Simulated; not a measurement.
# TiTe: which magnetic state does the SCF reach?

Aim: see which self-consistent states TiTe reaches from different starts at one fixed geometry, and which of them is lowest. System: TiTe, its deposited structure (space group P6_3/mmc); the cell holds 4 atoms. Source: COD entry 9008920, which need not be the ambient phase.

Method: DFT PBE, PAW, plane waves, scalar-relativistic.

**1. The starting structure**

The structure is hexagonal, space group P6_3/mmc (No. 194). The conventional cell has a = 3.834 Å, b = 3.834 Å, c = 6.390 Å, α = 90.00°, β = 90.00°, γ = 120.00°. Ti (site symmetry -3m) has 6 Te at 2.73 Å as nearest neighbours. Te (site symmetry -6m2) has 6 Ti at 2.73 Å as nearest neighbours.

As a file:

```
Ti Te
1.0
     3.83400    0.00000    0.00000
    -1.91700    3.32034    0.00000
     0.00000    0.00000    6.39000
Ti Te
2 2
Cartesian
  0.0000 0.0000 0.0000
  0.0000 0.0000 3.1950
  0.0000 2.2136 1.5975
  1.9170 1.1068 4.7925
```

In tables a label like Te4 counts atoms in the order of input.yaml; a structure file may count by element.

First come: parallel moments, plain SCF; opposed moments +-, plain SCF; no spin polarisation; spin on, no moments given (the program may seed its own), plain SCF. Further starts follow from what these give.

“Plain SCF” means no search for lower states. Ends within 0.2 meV/atom and 0.1 μB count as one state.

Moments by site are taken inside atomic spheres; the rest lies between them.

**2. Parallel moments, plain SCF**

The input, input.yaml:

```yaml
crystal:
  lattice:
    - [3.83399939, 0.0, 0.0]
    - [-1.9169997, 3.32034087, 0.0]
    - [0.0, 0.0, 6.39]
  atoms:
    - { symbol: Ti, position: [0.0, 0.0, 0.0], spin: 1.0 }
    - { symbol: Ti, position: [0.0, 0.0, 0.5], spin: 1.0 }
    - { symbol: Te, position: [0.33333333, 0.66666667, 0.25] }
    - { symbol: Te, position: [0.66666667, 0.33333333, 0.75] }
magnetization:
  spin_polarized: true
hamiltonian:
  xc: pbe
  pseudopotentials: { kind: paw }
basis:
  ecutwfc: 420
kpoints:
  mp_grid: { grid: [7, 7, 4] }
scf:
  occupations: { method: fermi_dirac, width: 0.1 }
  lower_state_search: "off"
output:
  forces: true
  stress: true
```

Output, cut to the lines that bear on the results:

```text
[...]
Pseudopotentials: kind: paw
Pseudopotential: Ti, paw, valence charge 12, recommended cutoff 420 eV (normal), Ti.paw
Pseudopotential: Te, paw, valence charge 16, recommended cutoff 420 eV (normal), Te.paw
Functional definition: PBE
[...]
Crystal: 4 atoms, lattice volume = 81.346 Å³
Basis set: ecut = 420 eV, 1605 PW (Γ), exchange–correlation on 54×54×90 points (8 copies of the dense FFT grid, shifted against one another)
Bands: 35, of which v1, the nominal top of the filled ones, is band 28 counted from 1 (27 counted from 0)
Symmetry: 24 space group operations
Space group: P63/mmc (ITA 194), of the structure as read, at distance tolerance 4.3e-5 Å
Magnetic group: BNS 194.263 (UNI 1493), of the structure as read, at distance tolerance 4.3e-5 Å
k-points: 24 of 196
[...]
Starting moments: Σ|m| = 2 μB on 2 of 4 sites
[...]
SCF iter   1: F=—  HF=-18961.434007 eV  |F-HF|=—  |Δ(HF+E_count)|=         —  Δρ=2.67e-2 (↑2.06e-2 ↓2.67e-2)  dr2=9.15e-1  dr2_m=2.96e-1  M=1.314 μB ∫|m|=1.427 μB  β_m=0.30  ethr=1.62e-3  ⟨swp⟩=1.0  Hψ=8874  notcnv=0
[...]
spin=Collinear: Kerker preconditioning applied to the charge; magnetization (m = ρ↑ − ρ↓) channel mixes plain (no charge-response kernel on spin).
[...]
spin-set hold released at iteration 9 (site moments contracting): the magnetisation degrees of freedom join the quasi-Newton model from the next iteration; the mixer history was flushed
[...]
SCF iter  19: F=-18961.379782 eV  HF=-18961.379782 eV  |F-HF|=2.55e-11  |Δ(HF+E_count)|=  2.18e-10  Δρ=2.73e-7 (↑2.73e-7 ↓1.79e-7)  dr2=1.16e-10  dr2_m=1.27e-11  M=0.000 μB ∫|m|=0.000 μB  ethr=7.37e-12  ⟨swp⟩=1.2  Hψ=4435  notcnv=0
WARN: the starting moments were not kept: the SCF closed with an absolute magnetisation of 3.8e-5 μB, where they sum to 2 μB in size (2 sites). That is at most 0.1 of that sum. Measured as dr2_m measures the in/out step, that magnetisation stands 2.5e-10 eV from none, at or under the [...]
SCF converged after 19 iterations
Magnetization: 0.0000 μB (28.0000 up, 28.0000 down)
Absolute magnetization: 0.0000 μB (∫|ρ↑−ρ↓|, with the PAW one-centre terms)
Spin contamination: 0.0000 ħ² per cell (⟨S²⟩ above its minimum at these occupations)
Per-site moments (μB) at R_I (Å): [(1.3766078261276523e-5, 1.1260461758260345), (1.3766078261376546e-5, 1.1260461758260345), (-9.140368030842644e-7, 1.1260461758260345), (-9.140368030774209e-7, 1.1260461758260345)]
Free energy (F): -18961.379782 eV
[...]
E sigma→0 (E₀):  -18961.310705 eV
Entropy (-TS):   -0.138155 eV (-34.539 meV/atom)
Fermi energy:    14.781784 eV
[...]
--- Forces (eV/Å), atoms counted from 1 ---
  atom   1  Ti    -0.00000000     0.00000000     0.00000000
  atom   2  Ti    -0.00000000    -0.00000000     0.00000000
  atom   3  Te     0.00000000     0.00000000     0.00000000
  atom   4  Te     0.00000000    -0.00000000    -0.00000000
[...]
--- Stress (GPa, compression-positive) ---
        6.855064      -0.000000       0.000000
        0.000000       6.855064       0.000000
        0.000000       0.000000      12.798502
  P = ⅓ Tr σ = 8.8362 GPa (88.362 kbar)
```

Run time: 8.3 s. Hardware: 2 threads of an Arm CPU, shared host; peak memory 0.42 GiB.

The state reached is non-magnetic, no gap on the k-mesh.

**3. Opposed moments +-, plain SCF**

Edit input.yaml of step 2 so:

```diff
@@ -7,3 +7,3 @@
     - { symbol: Ti, position: [0.0, 0.0, 0.0], spin: 1.0 }
-    - { symbol: Ti, position: [0.0, 0.0, 0.5], spin: 1.0 }
+    - { symbol: Ti, position: [0.0, 0.0, 0.5], spin: -1.0 }
     - { symbol: Te, position: [0.33333333, 0.66666667, 0.25] }
```

Output, cut to the lines that bear on the results:

```text
[... 12 lines as in an earlier run ...]
Symmetry: 12 space group operations
Space group: P-3m1 (ITA 164), of the structure as read, at distance tolerance 4.3e-5 Å
Magnetic group: BNS 194.269 (UNI 1499), of the structure as read, at distance tolerance 4.3e-5 Å
k-points: 28 of 196
[... 6 lines as in an earlier run ...]
Starting moments: Σ|m| = 2 μB on 2 of 4 sites
Starting magnetic order: altermagnet, g-wave, bulk spin-momentum locking; spin-degenerate planes through Γ normal to [0 0 1], [1 -1 0], [1 2 0], [2 1 0] of the run's lattice
[... 2 lines as in an earlier run ...]
[...]
SCF iter   1: F=—  HF=-18961.409234 eV  |F-HF|=—  |Δ(HF+E_count)|=         —  Δρ=2.62e-2 (↑2.62e-2 ↓2.62e-2)  dr2=8.85e-1  dr2_m=3.87e-1  M=0.000 μB ∫|m|=1.196 μB  β_m=0.30  ethr=1.57e-3  ⟨swp⟩=1.0  Hψ=10443  notcnv=0
[...]
[... 1 line as in an earlier run ...]
[...]
spin-set hold released at iteration 9 (site moments contracting): the magnetisation degrees of freedom join the quasi-Newton model from the next iteration; the mixer history was flushed
[...]
SCF iter  19: F=-18961.379782 eV  HF=-18961.379782 eV  |F-HF|=3.64e-12  |Δ(HF+E_count)|=  7.57e-10  Δρ=2.03e-7 (↑2.03e-7 ↓1.77e-7)  dr2=1.58e-11  dr2_m=2.22e-11  M=-0.000 μB ∫|m|=0.000 μB  ethr=1.00e-12  ⟨swp⟩=1.0  Hψ=5813  notcnv=0
WARN: the starting moments were not kept: the SCF closed with an absolute magnetisation of 5.3e-5 μB, where they sum to 2 μB in size (2 sites). That is at most 0.1 of that sum. Measured as dr2_m measures the in/out step, that magnetisation stands 6.1e-10 eV from none, at or under the [...]
SCF converged after 19 iterations
Magnetization: -0.0000 μB (28.0000 up, 28.0000 down)
Absolute magnetization: 0.0001 μB (∫|ρ↑−ρ↓|, with the PAW one-centre terms)
Spin contamination: 0.0000 ħ² per cell (⟨S²⟩ above its minimum at these occupations)
Per-site moments (μB) at R_I (Å): [(-1.3491810397456932e-5, 1.1260461758260345), (-2.6066575139792248e-5, 1.1260461758260345), (8.022311285397455e-7, 1.1260461758260345), (8.022311284479798e-7, 1.1260461758260345)]
Free energy (F): -18961.379782 eV
[...]
E sigma→0 (E₀):  -18961.310705 eV
Entropy (-TS):   -0.138155 eV (-34.539 meV/atom)
Fermi energy:    14.781782 eV
[... 26 lines left out: energy terms, forces, stress ...]
```

Run time: 9.8 s. Hardware: 2 threads of an Arm CPU, shared host; peak memory 0.44 GiB.

This is the state of step 2 again (non-magnetic), after 19 iterations.

**4. No spin polarisation**

Edit input.yaml of step 3 so:

```diff
@@ -6,8 +6,6 @@
   atoms:
-    - { symbol: Ti, position: [0.0, 0.0, 0.0], spin: 1.0 }
-    - { symbol: Ti, position: [0.0, 0.0, 0.5], spin: -1.0 }
+    - { symbol: Ti, position: [0.0, 0.0, 0.0] }
+    - { symbol: Ti, position: [0.0, 0.0, 0.5] }
     - { symbol: Te, position: [0.33333333, 0.66666667, 0.25] }
     - { symbol: Te, position: [0.66666667, 0.33333333, 0.75] }
-magnetization:
-  spin_polarized: true
 hamiltonian:
```

Output, cut to the lines that bear on the results:

```text
[... 11 lines as in an earlier run ...]
Bands: 32, of which v1, the nominal top of the filled ones, is band 28 counted from 1 (27 counted from 0)
[... 8 lines as in an earlier run ...]
[...]
[... 2 lines as in an earlier run ...]
SCF iter   1: F=—  HF=-18961.381403 eV  |F-HF|=—  |Δ(HF+E_count)|=         —  Δρ=2.72e-3  dr2=4.83e-3  ethr=1.77e-3  ⟨swp⟩=5.9  Hψ=6621  notcnv=0
[...]
SCF iter   6: F=-18961.379782 eV  HF=-18961.379782 eV  |F-HF|=1.27e-9  |Δ(HF+E_count)|=   1.86e-7  Δρ=5.73e-6  dr2=3.67e-8  ethr=1.79e-10  ⟨swp⟩=2.8  Hψ=3470  notcnv=0
[...]
SCF converged after 6 iterations
Free energy (F): -18961.379782 eV
[...]
E sigma→0 (E₀):  -18961.310705 eV
Entropy (-TS):   -0.138154 eV (-34.538 meV/atom)
Fermi energy:    14.781834 eV
[... 26 lines left out: energy terms, forces, stress ...]
```

Wall time 2 s (2 threads of an Arm CPU, shared host); peak memory 0.38 GiB.

The run ends in the same state as step 2 (non-magnetic); it took 6 iterations.

**5. Spin on, no moments given (the program may seed its own), plain SCF**

Edit input.yaml of step 4 so:

```diff
@@ -23 +23,3 @@
   stress: true
+magnetization:
+  spin_polarized: true
```

Output, cut to the lines that bear on the results:

```text
[... 11 lines as in an earlier run ...]
Bands: 34, of which v1, the nominal top of the filled ones, is band 28 counted from 1 (27 counted from 0)
[... 8 lines as in an earlier run ...]
[...]
[... 2 lines as in an earlier run ...]
SCF iter   1: F=—  HF=-18963.193517 eV  |F-HF|=—  |Δ(HF+E_count)|=         —  Δρ=3.84e-2 (↑3.84e-2 ↓3.84e-2)  dr2=8.85e0  dr2_m=0.00e0  M=0.000 μB ∫|m|=0.000 μB  β_m=0.30  ethr=3.10e-3  ⟨swp⟩=5.8  Hψ=3479  notcnv=0
[...]
[... 1 line as in an earlier run ...]
[...]
SCF iter  15: F=-18961.379782 eV  HF=-18961.379782 eV  |F-HF|=3.08e-9  |Δ(HF+E_count)|=   5.09e-8  Δρ=2.15e-6 (↑2.15e-6 ↓2.15e-6)  dr2=2.12e-8  dr2_m=0.00e0  M=0.000 μB ∫|m|=0.000 μB  ethr=1.79e-10  ⟨swp⟩=4.0  Hψ=2512  notcnv=0
[...]
this state was not tested for a lower state beside it, because too few of the mixer's solves of this state at the end of the SCF gave a reading for the test (the SCF was short, the solves that were read can be of a state that the SCF has left, the mixer's history had been emptied shortly [...]
SCF converged after 15 iterations
Magnetization: 0.0000 μB (28.0000 up, 28.0000 down)
Absolute magnetization: 0.0000 μB (∫|ρ↑−ρ↓|)
Spin contamination: 0.0000 ħ² per cell (⟨S²⟩ above its minimum at these occupations)
Per-site moments (μB) at R_I (Å): [(0.0, 1.1260461758260345), (0.0, 1.1260461758260345), (0.0, 1.1260461758260345), (0.0, 1.1260461758260345)]
Free energy (F): -18961.379782 eV
[...]
E sigma→0 (E₀):  -18961.310705 eV
Entropy (-TS):   -0.138154 eV (-34.539 meV/atom)
Fermi energy:    14.781816 eV
[... 26 lines left out: energy terms, forces, stress ...]
```

Run time: 4.5 s. Hardware: 2 threads of an Arm CPU, shared host; peak memory 0.41 GiB.

The run ends in the same state as step 2 (non-magnetic); it took 15 iterations.

[end of part 1 of 2]
